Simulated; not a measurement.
# HCl: where the heat goes in a short trajectory

All numbers below come from DFT PBEsol, scalar-relativistic, plane waves, PAW. Cutoff 420 eV, shifted (0.5, 0.5, 0.5 steps) 2×2×2 k-points, Fermi–Dirac smearing of 0.1 eV. The mesh is coarse. No spin polarisation.

16 atoms start on the lattice sites below (V = 441.5 Å³, 1.04 times the source cell's; static pressure -0.29 GPa, largest force component 0.15 eV/Å) with velocities drawn for 1200 K; constant energy, at which the real crystal may have melted, fixed cell, 114 steps of 0.25 fs.

```yaml
crystal:
  lattice:
    - [4.30668, -5.82401, 4.40097]
    - [4.30668, 5.82401, -4.40097]
    - [-4.30668, 5.82401, 4.40097]
  atoms:
    - { symbol: H, position: [0.34326, 0.00000, 0.34326] }
    - { symbol: H, position: [0.34326, 0.50000, 0.34326] }
    - { symbol: H, position: [0.84326, 0.00000, 0.34326] }
    - { symbol: H, position: [0.84326, 0.50000, 0.34326] }
    - { symbol: H, position: [0.34326, 0.00000, 0.84326] }
    - { symbol: H, position: [0.34326, 0.50000, 0.84326] }
    - { symbol: H, position: [0.84326, 0.00000, 0.84326] }
    - { symbol: H, position: [0.84326, 0.50000, 0.84326] }
    - { symbol: Cl, position: [0.49074, 0.00000, 0.49074] }
    - { symbol: Cl, position: [0.49074, 0.50000, 0.49074] }
    - { symbol: Cl, position: [0.99074, 0.00000, 0.49074] }
    - { symbol: Cl, position: [0.99074, 0.50000, 0.49074] }
    - { symbol: Cl, position: [0.49074, 0.00000, 0.99074] }
    - { symbol: Cl, position: [0.49074, 0.50000, 0.99074] }
    - { symbol: Cl, position: [0.99074, 0.00000, 0.99074] }
    - { symbol: Cl, position: [0.99074, 0.50000, 0.99074] }
```

```
t (fs) T (K) kinetic energy (meV/atom) potential energy over the first frame (meV/atom) P with the kinetic part (GPa)
   0.0   1200                      145.4                                               0.0                           0.32
   2.0    999                      121.0                                              24.5                          -0.62
   4.0    960                      116.4                                              29.1                          -0.87
   6.0   1165                      141.2                                               4.3                          -0.28
   8.0   1099                      133.1                                              12.4                           1.00
  10.0   1069                      129.6                                              16.0                           1.33
  12.0   1239                      150.2                                              -4.8                           0.23
  14.0   1045                      126.7                                              18.9                          -0.71
  16.0   1021                      123.7                                              21.8                          -1.01
  18.0   1200                      145.4                                               0.1                          -0.47
  20.0   1162                      140.8                                               4.6                           0.76
  22.0   1129                      136.8                                               8.7                           1.21
  24.0   1270                      153.8                                              -8.4                           0.29
  26.0   1098                      133.1                                              12.4                          -0.66
  28.0   1047                      126.9                                              18.7                          -1.03
```

T counts 3N − 3 degrees of freedom. Means over every step of the second half, not only the rows shown: T = 1126 K, kinetic energy 136.5 meV/atom, potential energy 9.0 meV/atom, P = -0.15 GPa.

Task: Does the potential energy follow equipartition for harmonic vibrations?

Result: In a harmonic crystal each vibration holds as much potential as kinetic energy on average, here 136.5 meV/atom. The run has 9.0, a ratio of 0.07. The deficit can mean that molecules or loosely bound atoms move and turn almost freely (such motion stores little potential energy), that slow modes haven't yet taken up their share, or that the atoms found a lower arrangement than the start. At constant energy a start from the lattice sites hands about half of the kinetic energy to the potential, so T should settle near 600 K. So short a run gives a rough mean.

Task: Split the rise of pressure into the kinetic part and the rest. Can a thermal Grüneisen parameter be estimated?

Result: The program counts the kinetic part as N k_B T/V = 0.56 GPa. The pressure lies 0.14 GPa over the static one in all, so the forces add -0.43 GPa. The potential energy lies far under its harmonic share, so slow or unstable modes may dominate and no γ is drawn.

Cost: 1 run of about 4.2 core-minutes (earlier runs that led there not counted), on Intel Xeon 6975P-C (Granite Rapids) (shared hosts).